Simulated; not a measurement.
NbCu$_{3}$Te$_{4}$ (P-43m), zone-centre modes

Method: DFT PBEsol, scalar-relativistic, plane waves, PAW. Cutoff 420 eV, Γ-centred 6×6×6 k-points, Gaussian smearing of 0.05 eV. No spin polarisation.

Zero of the scan (relaxed at this level; it needn't be the usual structure):

```
Nb Cu Te
1.0
     5.85647    0.00000    0.00000
     0.00000    5.85647    0.00000
     0.00000    0.00000    5.85647
Nb Cu Te
1 3 4
Direct
  0.00000 0.00000 0.00000
  0.00000 0.00000 0.50000
  0.00000 0.50000 0.00000
  0.50000 0.00000 0.00000
  0.73902 0.73902 0.26098
  0.73902 0.26098 0.73902
  0.26098 0.73902 0.73902
  0.26098 0.26098 0.26098
```

Harmonic modes by finite displacements of 0.02 Å, without the LO–TO term.

Q: At this geometry, is the structure stable against these modes?

A: Yes: no mode is imaginary beyond 10 cm⁻¹, and only the three translations lie near zero.

Q: List the wavenumbers in cm⁻¹.

A: 0, 0, 0, 63, 63, 63, 100, 100, 100, 132, 132, 148, 148, 148, 172, 172, 172, 173, 179, 179, 179, 262, 262, 262.

Cost: 1 run of about 11 core-minutes, on Arm Neoverse V2 (shared hosts).